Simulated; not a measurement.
# CaC2 (Immm): convergence with k mesh

Aim: find how far k mesh must go before the results for CaC2 settle, at HSE06. This setting moves, with any that are tied to it; all else stays.

Program: an electronic-structure code. These are calculated values, not measurements. Logs are shortened: lines on timing, memory, paths and dates and some standing lists are left out, and cuts for length are marked.

## (1) The crystal as given

Symmetry: Immm, No. 71, orthorhombic system. The conventional cell has a = 3.790 Å, b = 4.887 Å, c = 5.360 Å, α = 90.00°, β = 90.00°, γ = 90.00°. Ca (site symmetry mmm) is surrounded by 8 C at 2.62 to 2.75 Å. C (site symmetry m2m) has 1 C at 1.26 Å as nearest neighbours.

The cell comes from a database or a generator and needn't be the stable form of this composition.

## (2) With k mesh 3 × 3 × 3

Input file input.yaml:

```yaml
crystal:
  lattice:
    - [-1.894876555, 2.44326123, 2.68013118]
    - [1.894876555, -2.44326123, 2.68013118]
    - [1.894876555, 2.44326123, -2.68013118]
  atoms:
    - { symbol: Ca, position: [0.0, 0.0, 0.0] }
    - { symbol: C, position: [0.62876093, 0.5, 0.12876093] }
    - { symbol: C, position: [0.37123907, 0.5, 0.87123907] }
hamiltonian:
  xc: hse06
  pseudopotentials: { kind: paw }
kpoints:
  mp_grid: { grid: [3, 3, 3] }
scf:
  occupations: { method: methfessel_paxton, width: 0.1 }
output:
  forces: true
  stress: true
  eigenvalues: true
```

Potentials or basis: built-in PAW.

Started as:

```
$ dft run input.yaml --threads 2 --pin off --max-ram 5632MiB --backend cpu --events-out ev --progress --plain --runs-dir out
```

Log:

```text
Warning: output.stress: scf.convergence.dr2_threshold = 1e-7 eV (the SCF's general default) is looser than the 3e-10 eV advised for a printed stress (1e-10 eV for each atom of the cell: 3). What an SCF threshold leaves in a stress goes as its square root, and in the free energy as the threshold itself, and one threshold admits the most on a small cell: of the crystals measured, under no hybrid functional and no lock of the moments, on runs that ended without the residual-converged pass, on stresses that held no estimate of that error, the worst erred by over 100 MPa in a component at 1e-7 eV an atom and by under 5 at 1e-10. Set scf.convergence.dr2_threshold to 3e-10 eV or tighter. The threshold is an SCF's pass mark: one that does not reach it within its budget of iterations ends unconverged, or closes short of it on a stop that the run arms, and scf.convergence.dr2_threshold's page says what that costs each kind of run
Warning: output.stress: scf.exx.energy_threshold = 1e-6 eV is looser than the 3e-8 eV advised for a stress under a hybrid functional (1e-8 eV for each atom of the cell: 3). Every SCF of the exchange loop can meet its threshold on dr2 while the loop round them stops early: no threshold on dr2 bounds what that leaves in the stress. Set scf.exx.energy_threshold to 3e-8 eV or tighter. The threshold is the loop's pass mark: a loop that does not reach it within its budget of cycles ends unconverged, and scf.exx.energy_threshold's page has the law
Warning: RAYON_NUM_THREADS=2 ignored (pool sized by the plan → 2); use --threads N
exact exchange: scf.exx.singularity resolves to wigner_seitz, which cuts the screened interaction at the faces of the exchange supercell's Wigner-Seitz cell, so that each pair interacts once, at the shortest of its separations (the periodic images that this leaves out come, for a point-like exchange hole, to about 0.001 eV on a filled level). The cut falls within the interaction's reach, and what an exchange supercell this small leaves in the energy, the band gaps and, where it is computed, the pressure is not bounded here. The exchange supercell (the smallest cell that an SCF of this deck is solved on times the 3×3×3 mesh of the exchange sum) has its nearest image at L = 11.37 Å, 2.36 times the interaction's range 1/ω = 4.81 Å. A denser mesh of the exchange sum (kpoints.mp_grid; where a k-mesh is refused, the cell repeated along its short axes), shrinks what is left. The k-mesh (kpoints.mp_grid) can leave an error of its own, as it does under a semilocal functional: two runs of this structure under PBE, one on that k-mesh and one on a denser one or on the cell repeated (per cell), show about how large it is in the energy; in a metal the hybrid's can be larger than they show. Converge the k-mesh under the hybrid itself. See scf.exx.q_mesh
Engine: dft, aarch64-unknown-linux-gnu
Pseudopotentials: kind: paw
Pseudopotential: Ca, paw, valence charge 10, recommended cutoff 420 eV (normal), Ca.paw
Pseudopotential: C, paw, valence charge 4, recommended cutoff 420 eV (normal), C.paw
Functional definition: HSE06
  parameter a = 0.25
  parameter omega = 0.11/bohr
  exchange = pbe_x - a*pbe_x_sr(omega) + a*exact_x_sr(omega)
  correlation = pbe_c
Crystal: 3 atoms, lattice volume = 49.633 Å³
Basis set: ecut = 420 eV, 971 PW (Γ), exchange–correlation on 60×60×60 points (8 copies of the dense FFT grid, shifted against one another)
Bands: 13, of which v1, the nominal top of the filled ones, is band 9 counted from 1 (8 counted from 0)
Symmetry: 8 space group operations
[... 59 lines left out ...]
  E_vxc        = -229.465027  (∫ρ·V_xc dr)
  E_exx        = -45.802442  (= α·E_x^exact, valence–valence)
  E_paw        = -1056.604270  (= ΣΔE_a)
  E_vpaw       = -74.116962  (= ΣTr[D̂ρ^β])
  E_aug_tail   = 0.000005  (compensation charges beyond the density's cutoff)
  E_ewald      = -927.152228
  E_core_change = -0.186662  (= ΣΔE_core)
  E_smearing   = 0.000000  (= −TS)
  E_closure    = 0.000000  (closes the sum)
  Σ components = -2319.528308   (vs F -2319.528308, Δ=0.00e0)
--- Forces (eV/Å), atoms counted from 1 ---
  atom   1  Ca     0.00000000     0.00000000     0.00000000
  atom   2  C     -0.00000000    -1.09756764     0.00000000
  atom   3  C      0.00000000     1.09756764    -0.00000000
  max |Σ_I F_I| component: 5.92e-30 eV/Å
--- Stress (GPa, compression-positive) ---
        0.088034       0.000000       0.000000
        0.000000      -4.711342      -0.000000
        0.000000      -0.000000      -0.309776
  P = ⅓ Tr σ = -1.6444 GPa (-16.444 kbar)
--- Band table (eV; the first three rows and the last of 8) ---
  k-point 0: bands = ["-38.0501", "-17.5905", "-17.5799", "-17.4793", "-10.1861", "0.7612", "0.8945", "3.0478", "3.3331", "7.0731", "8.4272", "10.5727", "10.9903"]
  k-point 1: bands = ["-38.0388", "-17.6364", "-17.6056", "-17.5710", "-9.9117", "-0.5007", "2.0475", "2.4848", "2.6401", "7.4723", "9.2031", "11.6264", "11.9192"]
  k-point 2: bands = ["-38.0391", "-17.6618", "-17.5986", "-17.5625", "-9.8065", "-0.1057", "0.7584", "2.4163", "2.5836", "8.5685", "10.3275", "10.8911", "12.1065"]
  k-point 7: bands = ["-38.0343", "-17.6410", "-17.6309", "-17.6147", "-9.7771", "-0.4579", "1.4091", "1.6901", "2.6998", "10.3101", "10.3533", "11.0139", "11.3308"]
```

It took 4 s on 2 threads of Arm Neoverse V2, shared host; peak memory 0.44 GiB.

Results:

```yaml
Free_energy: -2319.5283 eV
Pressure: -1.6 GPa
Largest_force: 1.098 eV/Å
Band_gap_on_the_k_mesh: 3.74 eV, direct
```

## (3) With k mesh 4 × 4 × 4

input.yaml: that of step 2 with these lines changed.

```diff
@@ -13,3 +13,3 @@
 kpoints:
-  mp_grid: { grid: [3, 3, 3] }
+  mp_grid: { grid: [4, 4, 4] }
 scf:
```

Potentials or basis: built-in PAW.

Started as:

```
$ dft run input.yaml --threads 2 --pin off --max-ram 5632MiB --backend cpu --events-out ev --progress --plain --runs-dir out
```

Wall time 7.8 s (2 threads of Arm Neoverse V2, shared host); peak memory 0.64 GiB.

What came out:

```yaml
Free_energy: -2319.5390 eV
Pressure: -1.7 GPa
Largest_force: 1.052 eV/Å
Band_gap_on_the_k_mesh: 3.74 eV, direct
```

## (4) With k mesh 5 × 5 × 5

input.yaml: that of step 3 with these lines changed.

```diff
@@ -13,3 +13,3 @@
 kpoints:
-  mp_grid: { grid: [4, 4, 4] }
+  mp_grid: { grid: [5, 5, 5] }
 scf:
```

Started as:

```
$ dft run input.yaml --threads 2 --pin off --max-ram 5632MiB --backend cpu --events-out ev --progress --plain --runs-dir out
```

It took 15 s on 2 threads of Arm Neoverse V2, shared host; peak memory 0.91 GiB.

What came out:

* Free energy: -2319.5400 eV
* Pressure: -1.7 GPa
* Largest force: 1.046 eV/Å
* Band gap on the k mesh: 3.74 eV, direct

## (5) With k mesh 6 × 6 × 6

input.yaml: that of step 4 with these lines changed.

```diff
@@ -13,3 +13,3 @@
 kpoints:
-  mp_grid: { grid: [5, 5, 5] }
+  mp_grid: { grid: [6, 6, 6] }
 scf:
```

Started as:

```
$ dft run input.yaml --threads 2 --pin off --max-ram 5632MiB --backend cpu --events-out ev --progress --plain --runs-dir out
```

Run time: 23 s. Hardware: 2 threads of Arm Neoverse V2, shared host; peak memory 1.4 GiB.

Results:

| Quantity | Value |
| --- | --- |
| Free energy | -2319.5401 eV |
| Pressure | -1.7 GPa |
| Largest force | 1.045 eV/Å |
| Band gap on the k mesh | 3.74 eV, direct |

## (6) With k mesh 8 × 8 × 8

input.yaml: that of step 5 with these lines changed.

```diff
@@ -13,3 +13,3 @@
 kpoints:
-  mp_grid: { grid: [6, 6, 6] }
+  mp_grid: { grid: [8, 8, 8] }
 scf:
```

Potentials or basis: built-in PAW.

Started as:

```
$ dft run input.yaml --threads 2 --pin off --max-ram 5632MiB --backend cpu --events-out ev --progress --plain --runs-dir out
```

Run time: 56 s. Hardware: 2 threads of Arm Neoverse V2, shared host; peak memory 2.7 GiB.

Results (log left out):

* Free energy: -2319.5402 eV
* Pressure: -1.7 GPa
* Largest force: 1.045 eV/Å
* Band gap on the k mesh: 3.74 eV, direct

## (7) With k mesh 10 × 10 × 10

input.yaml: that of step 6 with these lines changed.

```diff
@@ -13,3 +13,3 @@
 kpoints:
-  mp_grid: { grid: [8, 8, 8] }
+  mp_grid: { grid: [10, 10, 10] }
 scf:
```

Started as:

```
$ dft run input.yaml --threads 2 --pin off --max-ram 5632MiB --backend cpu --events-out ev --progress --plain --runs-dir out
```

It took 1.9 min on 2 threads of Arm Neoverse V2, shared host; peak memory 4.7 GiB.

The run converged. Its results:

| Quantity | Value |
| --- | --- |
| Free energy | -2319.5402 eV |
| Pressure | -1.7 GPa |
| Largest force | 1.045 eV/Å |
| Band gap on the k mesh | 3.74 eV, direct |

## (8) With k mesh 12 × 12 × 12

input.yaml: that of step 7 with these lines changed.

```diff
@@ -13,3 +13,3 @@
 kpoints:
-  mp_grid: { grid: [10, 10, 10] }
+  mp_grid: { grid: [12, 12, 12] }
 scf:
```

Started as:

```
$ dft run input.yaml --threads 2 --pin off --max-ram 5632MiB --backend cpu --events-out ev --progress --plain --runs-dir out
```

It took 9.4 min on 2 threads of Arm Neoverse V2, shared host.

The calculation hadn't finished when its time ran out.

## (9) Summary

```csv
k mesh,"energy less the tightest run, at zero smearing (meV/atom)",pressure (GPa),largest force (eV/Å),gap on the mesh (eV),SCF cycles,CPU time (s),peak memory (GiB)
3 × 3 × 3,3.95,-1.64,1.098,3.740,11,7.3,0.44
4 × 4 × 4,0.40,-1.72,1.052,3.736,11,15,0.64
5 × 5 × 5,0.04,-1.73,1.046,3.735,11,28,0.91
6 × 6 × 6,0.03,-1.73,1.045,3.735,11,44,1.4
8 × 8 × 8,0.01,-1.73,1.045,3.735,11,100,2.7
10 × 10 × 10,0.00,-1.73,1.045,3.735,11,220,4.7
12 × 12 × 12,timed out after 560 s,-,-,-,-,-,-
```

Against the tightest run, the energy stays within 1 meV/atom from 4 × 4 × 4 on; the pressure stays within 0.1 GPa from 3 × 3 × 3 on; the largest force stays within 0.005 eV/Å from 5 × 5 × 5 on; the gap on the mesh stays within 0.01 eV from 3 × 3 × 3 on. Meshes of other sizes hit other points, so gaps and Fermi surfaces needn't settle smoothly. The tightest run that finished is the yardstick and may itself not be fully converged.

Caveats: the PAW data sets come from PBE, with cores solved anew for the run's functional, which leaves a small shift of forces and pressure; forces of over 1 eV/Å show positions far from the minimum, so gaps and moduli don't describe the material at rest; the thresholds are loose for stress.
